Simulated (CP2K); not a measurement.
## RuN under changes of volume

One of the cells (11.886 Å³/atom); the others are scaled copies at fixed shape and fractional positions:

```
CELL_PARAMETERS angstrom
3.22743 0.00000 0.00000
1.61371 2.79504 0.00000
1.61371 0.93168 2.63518
ATOMIC_POSITIONS crystal
Ru 0.00000 0.00000 0.00000
N 0.25000 0.25000 0.25000
```

The cell comes from a database or a generator and needn't be the stable form of this composition.

* Program: CP2K 2026.2
* Functional: LDA
* Potentials or basis: GTH_POTENTIALS Ru GTH-PADE-q16, N GTH-PADE-q5; TZVP-MOLOPT-PBE-GTH basis
* Density cutoff: 6123 eV
* k mesh: 10 × 10 × 10
* Occupations: fermi-dirac, width 0.01 eV
* Spin: no spin polarisation

```csv
volume (Å³/atom),energy over the lowest point (meV/atom),pressure (GPa)
11.173,0.00,2.3
11.410,1.49,-4.1
11.648,11.93,-9.8
11.886,30.35,-14.9
12.123,?,?
12.361,87.66,-23.4
12.599,125.06,-26.9
```

Task: What does the run at 12.123 Å³/atom give?

Result: Energy over the lowest point 55.86 meV/atom; pressure -19.4 GPa.

Worked out: A Birch-Murnaghan fit of order 3 (a polynomial in V^(-2/3)) to the other rows has its minimum at 11.25 Å³/atom with B0 = V·E''(V) = 309 GPa and B' = 4.6. It gives 55.80 meV/atom at 12.123 Å³/atom, against the run's 55.86, and -dE/dV = -19.4 GPa, against -19.4.

Energies are extrapolated to zero smearing.

Caveats: the basis of atomic orbitals isn't converged, which shifts pressures, moduli and gaps.

Timing: 7 timed runs behind this (LDA single point; inputs of 2 atoms) needed 2.1 to 5.1 min of wall time each (median 3.7 min), on one thread of AMD EPYC 7R43 (Zen 3). Launch command: `OMP_NUM_THREADS=1 cp2k.psmp -i run_eos.inp -o run_eos.out`. The hosts were shared with other jobs, which can slow a run.
